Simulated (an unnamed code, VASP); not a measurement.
## One calculation of TaC, two programs

```
CELL_PARAMETERS angstrom
0.00000 2.22700 2.22700
2.20473 0.00000 2.22700
2.20473 2.22700 0.00000
ATOMIC_POSITIONS crystal
Ta 0.00000 0.00000 0.00000
C 0.50000 0.50000 0.50000
```

Change from the starting cell: strain -0.0100 x Voigt [1, 0, 0, 0, 0, 0], atoms carried along.

Alike in both runs: task single point; functional PBE; k mesh 18 × 18 × 18; occupations gaussian, width 0.15 eV; no spin polarisation.

```csv
,VASP,unnamed code
version,VASP 6.6.1,unnamed code
potentials or method,"VASP PAW PBE potentials, release 64 (Ta_pv, C)","scalar-relativistic, plane waves, PAW"
plane-wave cutoff (eV),520,420
valence electrons in the cell,15,17
```

|  | VASP | unnamed code | unnamed code less VASP |
| --- | --- | --- | --- |
| gap on the k mesh at the Fermi level (eV) | none | none | - |
| pressure (GPa) | 9.3 | 8.5 | -0.76 |
| largest component of the traceless stress (GPa) | 4.25 | 4.23 | -0.018 |

A gap of «none» marks a metal or a gap that the smearing closes. The two sets of potentials don't hold the same shells in valence.

Spin-orbit coupling is left out, which matters for the levels of Ta.
